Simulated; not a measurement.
**CuI: the effect of functional**

Crystal: CuI.

```
I Cu
1.0
     4.28107    0.00000    0.00000
    -2.14054    3.70752    0.00000
     0.00000    0.00000    7.04241
I Cu
2 2
Direct
  0.66667 0.33333 0.88500
  0.33333 0.66667 0.38500
  0.66667 0.33333 0.50000
  0.33333 0.66667 0.00000
```

Measurements of this composition are mostly on another form, of space group No. 216.

The cell isn't the ideal one: volume scaled by 0.98.

Alike in all runs:

- Program: an electronic-structure code
- Task: single point
- Potentials or basis: all-electron LAPW, scalar-relativistic
- Cutoff: 267 eV (chosen from the basis error)
- Basis error allowed: 0.002 eV/atom
- k mesh: 7 × 7 × 4
- Occupations: fermi-dirac, width 0.05 eV
- Spin: no spin polarisation

Problem. One run gave: gap on the mesh 0.97 eV; pressure -4.3 GPa; largest force 0.13 eV/Å. Which functional did it use?
A. r2SCAN
B. PBEsol
C. LDA

Solution. C.

```csv
functional,gap on the mesh (eV),pressure (GPa),largest force (eV/Å)
LDA,0.97,-4.3,0.13
PBEsol,1.04,-2.5,0.15
r2SCAN,1.65,-0.8,0.16
```

Caveats: spin-orbit coupling is left out, which moves the levels of the heavy elements.

Wall times with 4 atoms in the input: LDA single point, 38 s; PBEsol single point, 39 s; r2SCAN single point, 41 s. They ran on 2 threads of Arm Neoverse V2. Each time covers all that its run computed. The hosts were shared, so the times are rough. The program was a development build.
